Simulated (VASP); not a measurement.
NbC (Niobocarbide):

```
Nb C
1.0
     0.00000    2.23455    2.23455
     2.23455    0.00000    2.23455
     2.23455    2.23455    0.00000
Nb C
1 1
Direct
  0.00000 0.00000 0.00000
  0.50000 0.50000 0.50000
```

| Property | Result |
| --- | --- |
| Program | VASP 6.6.1 |
| Task | single point |
| Functional | PBE |
| Potentials or basis | VASP PAW PBE potentials, release 64 (Nb_sv, C) |
| Cutoff | 520 eV |
| k mesh | 10 × 10 × 10 |
| Occupations | fermi-dirac, width 0.05 eV |
| Spin | no spin polarisation |

On this cell: pressure 2.7 GPa; largest force zero by symmetry; band gap on the k mesh none (metal or under the smearing width).

The same run follows on a disturbed copy (atoms moved at random, drawn with an rms of 0.05 Å):

```xyz
2
Lattice="0.0000 2.2346 2.2346 2.2346 0.0000 2.2346 2.2346 2.2346 0.0000" Properties=species:S:1:pos:R:3 pbc="T T T"
Nb    0.0181    0.0078   -0.0088
C     2.2442    2.2279    2.2918
```

Question: What changes?

Answer: The energy (extrapolated to zero smearing) moves by +13.0 meV/atom; pressure 3.3 GPa; largest force 0.768 eV/Å; band gap on the k mesh none (metal or under the smearing width).

Forces in eV/Å, atoms in the order of the input:
```
Nb  -0.092 -0.158  0.746
C    0.092  0.158 -0.746
```

Stress tensor (GPa, compression positive):
```
 2.72 -0.01  0.00
-0.01  2.78  0.00
 0.00  0.00  4.48
```

Cost: of two timed runs behind this (PBE single point; inputs of 2 atoms), the shorter needed 10 s of wall time and the longer 1.7 min, on one MPI rank of Intel Xeon Platinum 8488C (Sapphire Rapids). Launch command: `mpirun -np 1 vasp_std > vasp.out`. The hosts were shared with other jobs, which can slow a run.
